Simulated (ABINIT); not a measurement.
# Li2O (Fm-3m) in ABINIT: further runs

One crystal, Li2O, is run at these levels: r2SCAN, PBEsol; tasks: single point.

Everything below comes from runs of ABINIT 10.8.3 (patched build). Logs are shortened: lines on timing, memory, paths and dates and some standing lists are left out, and cuts for length are marked. The log counts tension as positive stress, the text compression.

## 1. The structure

Symmetry: Fm-3m, No. 225, cubic system. The conventional cell has a = 4.654 Å, b = 4.654 Å, c = 4.654 Å, α = 90.00°, β = 90.00°, γ = 90.00°. O (site symmetry m-3m) is surrounded by 8 Li at 2.02 Å. Li (site symmetry -43m) has 4 O at 2.02 Å as nearest neighbours.

The cell comes from a database or a generator and needn't be the stable form of this composition.

## 2. Single point, r2SCAN

Input file run.abi:

```
pp_dirpath "./"
pseudos "O.GGA_PBE-JTH.xml, Li.GGA_PBE-JTH.xml"

acell 3.2906690246 3.2906690246 3.2906690246 Angstrom
rprim
     0.0000000000     0.7071067812     0.7071067812
     0.7071067812     0.0000000000     0.7071067812
     0.7071067812     0.7071067812     0.0000000000
ntypat 2
znucl 8 3
natom 3
typat 1 2 2
xred
     0.0000000000     0.0000000000     0.0000000000
     0.2500000000     0.2500000000     0.2500000000
     0.7500000000     0.7500000000     0.7500000000

ecut 28.0
pawecutdg 50.0

kptopt 1
ngkpt 6 6 6
nshiftk 1
shiftk 0.0 0.0 0.0

ixc -497498
usekden 1
pawxcdev 0

nband 10
occopt 3
tsmear 0.05 eV

nstep 100
tolvrs 1.0e-7

iomode 3
prtwf 0
prteig 0
prtebands 0
enunit 1
prtden 1
prtvha 1
prtvclmb 1
prtpot 1
```

Potentials or basis: JTH PAW PBE v2.0.

Run with:

```
> abinit run.abi > log 2>&1
```

run.abo:

```text
.Version 10.8.3 of ABINIT
 Symmetries : space group Fm -3 m (#225); Bravais cF (face-center cubic)
================================================================================
 Values of the parameters that define the memory need of the present run
     intxc =       0    ionmov =       0      iscf =      17    lmnmax =       9
     lnmax =       5     mgfft =      30  mpssoang =       2    mqgrid =    3001
     natom =       3  nloc_mem =       2    nspden =       1   nspinor =       1
    nsppol =       1      nsym =      48    n1xccc =       1    ntypat =       2
    occopt =       3   xclevel =       2
       mpw =        1219          nfft =       27000          nkpt =          16
 PAW method is used; the additional fine FFT grid is defined by:
   mgfftf=        40    nfftf =     64000
================================================================================
================================================================================

--------------------------------------------------------------------------------
------------- Echo of variables that govern the present computation ------------
--------------------------------------------------------------------------------
 -outvars: echo values of preprocessed input variables --------
            acell      6.2184632275E+00  6.2184632275E+00  6.2184632275E+00 Bohr
              amu      1.59994000E+01  6.94100000E+00
             ecut      2.80000000E+01 Hartree
           enunit           1
              ixc     -497498
         kptrlatt        6    0    0      0    6    0      0    0    6
          kptrlen      3.73107794E+01
            natom           3
            nband          10
            ngfft          30      30      30
          ngfftdg          40      40      40
             nkpt          16
            nstep         100
             nsym          48
           ntypat           2
           occopt           3
        pawecutdg      5.00000000E+01 Hartree
         pawxcdev           0
        prtebands           0
           prteig           0
          prtkden           1
           prtpot           1
         prtvclmb           1
           prtvha           1
            prtwf           0
            rprim      0.0000000000E+00  7.0710678120E-01  7.0710678120E-01
                       7.0710678120E-01  0.0000000000E+00  7.0710678120E-01
                       7.0710678120E-01  7.0710678120E-01  0.0000000000E+00
          spgroup         225
           tolvrs      1.00000000E-07
           tsmear      1.83746611E-03 Hartree
            typat      1  2  2
          usekden           1
           useylm           1
           xangst      0.0000000000E+00  0.0000000000E+00  0.0000000000E+00
                       1.1634271910E+00  1.1634271910E+00  1.1634271910E+00
                       3.4902815730E+00  3.4902815730E+00  3.4902815730E+00
            xcart      0.0000000000E+00  0.0000000000E+00  0.0000000000E+00
                       2.1985587584E+00  2.1985587584E+00  2.1985587584E+00
                       6.5956762752E+00  6.5956762752E+00  6.5956762752E+00
             xred      0.0000000000E+00  0.0000000000E+00  0.0000000000E+00
                       2.5000000000E-01  2.5000000000E-01  2.5000000000E-01
                       7.5000000000E-01  7.5000000000E-01  7.5000000000E-01
            znucl        8.00000    3.00000

================================================================================

 chkinp: Checking input parameters for consistency.

================================================================================
== DATASET  1 ==================================================================

--- !DatasetInfo
iteration_state: {dtset: 1, }
dimensions: {natom: 3, nkpt: 16, mband: 10, nsppol: 1, nspinor: 1, nspden: 1, mpw: 1219, }
cutoff_energies: {ecut:  28.0, pawecutdg:  50.0, }
electrons: {nelect:   1.20000000E+01, charge:   0.00000000E+00, occopt:   3.00000000E+00, tsmear:   1.83746611E-03, }
meta: {optdriver: 0, ionmov: 0, optcell: 0, iscf: 17, paral_kgb: 0, }
...

 Real(R)+Recip(G) space primitive vectors, cartesian coordinates (Bohr,Bohr^-1):
 R(1)=  0.0000000  4.3971175  4.3971175  G(1)= -0.1137109  0.1137109  0.1137109
 R(2)=  4.3971175  0.0000000  4.3971175  G(2)=  0.1137109 -0.1137109  0.1137109
 R(3)=  4.3971175  4.3971175  0.0000000  G(3)=  0.1137109  0.1137109 -0.1137109
 Unit cell volume ucvol=  1.7003339E+02 bohr^3
 Angles (23,13,12)=  6.00000000E+01  6.00000000E+01  6.00000000E+01 degrees

 Coarse grid specifications (used for wave-functions):
[... 55 lines left out ...]
)     Minimum=    1.4518E-03  at reduced coord.    0.5000    0.5000    0.5000
   Integrated=    1.0892E+01
--------------------------------------------------------------------------------

 Cartesian components of stress tensor (hartree/bohr^3)
  sigma(1 1)=  1.39416179E-04  sigma(3 2)=  0.00000000E+00
  sigma(2 2)=  1.39416179E-04  sigma(3 1)=  0.00000000E+00
  sigma(3 3)=  1.39416179E-04  sigma(2 1)=  0.00000000E+00

--- !ResultsGS
iteration_state: {dtset: 1, }
comment   : Summary of ground state results
lattice_vectors:
- [  0.0000000,   4.3971175,   4.3971175, ]
- [  4.3971175,   0.0000000,   4.3971175, ]
- [  4.3971175,   4.3971175,   0.0000000, ]
lattice_lengths: [   6.21846,    6.21846,    6.21846, ]
lattice_angles: [ 60.000,  60.000,  60.000, ] # degrees, (23, 13, 12)
lattice_volume:   1.7003339E+02
convergence: {deltae:  6.187E-10, res2:  1.482E-08, residm:  3.758E-07, diffor: null, }
etotal    :  -3.11045965E+01
entropy   :   0.00000000E+00
fermie    :   4.33418289E-02
cartesian_stress_tensor: # hartree/bohr^3
- [  1.39416179E-04,   0.00000000E+00,   0.00000000E+00, ]
- [  0.00000000E+00,   1.39416179E-04,   0.00000000E+00, ]
- [  0.00000000E+00,   0.00000000E+00,   1.39416179E-04, ]
pressure_GPa:  -4.1018E+00
xred      :
- [  0.0000E+00,   0.0000E+00,   0.0000E+00,  O]
- [  2.5000E-01,   2.5000E-01,   2.5000E-01, Li]
- [  7.5000E-01,   7.5000E-01,   7.5000E-01, Li]
cartesian_forces: # hartree/bohr
- [ -0.00000000E+00,  -0.00000000E+00,  -0.00000000E+00, ]
[... 6 lines left out ...]
 ------------------------------------------------
 Atom  Sphere_radius  Integrated_density
    1        1.41465          4.54340552
    2        1.60265          2.12334637
    3        1.60265          2.12334637

================================================================================

 ----iterations are completed or convergence reached----

 Mean square residual over all n,k,spin=   30.182E-10; max=  37.580E-08
 reduced coordinates (array xred) for    3 atoms
       0.000000000000      0.000000000000      0.000000000000
       0.250000000000      0.250000000000      0.250000000000
       0.750000000000      0.750000000000      0.750000000000
 rms dE/dt=  0.0000E+00; max dE/dt=  0.0000E+00; dE/dt below (all hartree)
    1       0.000000000000      0.000000000000      0.000000000000
    2       0.000000000000      0.000000000000      0.000000000000
    3       0.000000000000      0.000000000000      0.000000000000

 cartesian coordinates (angstrom) at end:
    1      0.00000000000000     0.00000000000000     0.00000000000000
    2      1.16342719098972     1.16342719098972     1.16342719098972
    3      3.49028157296917     3.49028157296917     3.49028157296918

 cartesian forces (hartree/bohr) at end:
    1     -0.00000000000000    -0.00000000000000    -0.00000000000000
    2     -0.00000000000000    -0.00000000000000    -0.00000000000000
    3     -0.00000000000000    -0.00000000000000    -0.00000000000000
 frms,max,avg= 0.0000000E+00 0.0000000E+00   0.000E+00  0.000E+00  0.000E+00 h/b

 cartesian forces (eV/Angstrom) at end:
    1     -0.00000000000000    -0.00000000000000    -0.00000000000000
    2     -0.00000000000000    -0.00000000000000    -0.00000000000000
    3     -0.00000000000000    -0.00000000000000    -0.00000000000000
 frms,max,avg= 0.0000000E+00 0.0000000E+00   0.000E+00  0.000E+00  0.000E+00 e/A
 length scales=  6.218463227502  6.218463227502  6.218463227502 bohr
              =  3.290669024600  3.290669024600  3.290669024600 angstroms
 Fermi (or HOMO) energy (eV) =   1.17939   Average Vxc (eV)=  -9.69847
 Eigenvalues (   eV  ) for nkpt=  16  k points:
 kpt#   1, nband= 10, wtk=  0.00463, kpt=  0.0000  0.0000  0.0000 (reduced coord)
 -44.43080  -44.13509  -16.57179   -0.20322   -0.20322   -0.20322    5.58290   12.70374
  12.70374   12.70374
 prteigrs : prtvol=0 or 1, do not print more k-points.

--- !EnergyTerms
iteration_state     : {dtset: 1, }
comment             : Components of total free energy in Hartree
kinetic             :  1.08921794457846E+01
hartree             :  7.15116835707365E+00
xc                  : -4.32380071353393E+00
Ewald energy        : -1.84744399330486E+01
psp_core            :  1.13188205143185E+00
local_psp           : -2.05375204294373E+01
PAW spherical_terms : -6.94407282885485E+00
internal            : -3.11046040505846E+01
'-kT*entropy'       : -3.61625723686789E-16
total_energy        : -3.11046040505846E+01
total_energy_eV     : -8.46399394848763E+02
...

--- !EnergyTermsDC
iteration_state     : {dtset: 1, }
comment             : '"Double-counting" decomposition of free energy'
band_energy         : -8.01742814579776E+00
Ewald energy        : -1.84744399330486E+01
psp_core            :  1.13188205143185E+00
xc_dc               : -5.62364839016450E+00
PAW spherical_terms : -1.20962090011147E-01
internal            : -3.11045965075902E+01
'-kT*entropy'       : -3.61625723686789E-16
total_energy_dc     : -3.11045965075902E+01
total_energy_dc_eV  : -8.46399189593428E+02
...

--- !EnergyTermsWithPAWCore
iteration_state     : {dtset: 1, }
comment             : 'Components of total free energy, including PAW core contributions'
Total energy        : -9.05160923964113E+01
Total energy DC     : -9.05160848534168E+01
Total energy (eV)   : -2.46306835167565E+03
Total energy DC (eV): -2.46306814642032E+03
...

 Cartesian components of stress tensor (hartree/bohr^3)
  sigma(1 1)=  1.39416179E-04  sigma(3 2)=  0.00000000E+00
  sigma(2 2)=  1.39416179E-04  sigma(3 1)=  0.00000000E+00
  sigma(3 3)=  1.39416179E-04  sigma(2 1)=  0.00000000E+00

-Cartesian components of stress tensor (GPa)         [Pressure= -4.1018E+00 GPa]
- sigma(1 1)=  4.10176559E+00  sigma(3 2)=  0.00000000E+00
- sigma(2 2)=  4.10176559E+00  sigma(3 1)=  0.00000000E+00
- sigma(3 3)=  4.10176559E+00  sigma(2 1)=  0.00000000E+00

== END DATASET(S) ==============================================================
================================================================================

 -outvars: echo values of variables after computation  --------
            acell      6.2184632275E+00  6.2184632275E+00  6.2184632275E+00 Bohr
           etotal     -3.1104596508E+01
            fcart     -0.0000000000E+00 -0.0000000000E+00 -0.0000000000E+00
                      -0.0000000000E+00 -0.0000000000E+00 -0.0000000000E+00
                      -0.0000000000E+00 -0.0000000000E+00 -0.0000000000E+00
            rprim      0.0000000000E+00  7.0710678120E-01  7.0710678120E-01
                       7.0710678120E-01  0.0000000000E+00  7.0710678120E-01
                       7.0710678120E-01  7.0710678120E-01  0.0000000000E+00
           strten      1.3941617864E-04  1.3941617864E-04  1.3941617864E-04
                       0.0000000000E+00  0.0000000000E+00  0.0000000000E+00
           xangst      0.0000000000E+00  0.0000000000E+00  0.0000000000E+00
                       1.1634271910E+00  1.1634271910E+00  1.1634271910E+00
                       3.4902815730E+00  3.4902815730E+00  3.4902815730E+00
             xred      0.0000000000E+00  0.0000000000E+00  0.0000000000E+00
                       2.5000000000E-01  2.5000000000E-01  2.5000000000E-01
                       7.5000000000E-01  7.5000000000E-01  7.5000000000E-01
 Calculation completed.
```

It took 24 s on 1 thread of Intel Xeon Platinum 8488C (Sapphire Rapids), shared host; peak memory 0.12 GiB.

What came out:

```yaml
Free_energy: -846.3992 eV
Pressure: -4.1 GPa
Band_gap_on_the_k_mesh: 5.65 eV, indirect (least direct gap 5.79 eV)
Valence_electrons_inside_the_program's_atomic_spheres: O 4.54; Li 2.12
```

Caveat: totals of a meta-GGA on PAW files have another zero than those of a GGA; the PAW data sets were made with another functional, which shifts forces and pressure a little.

(Part 1 of 2 ends here.)
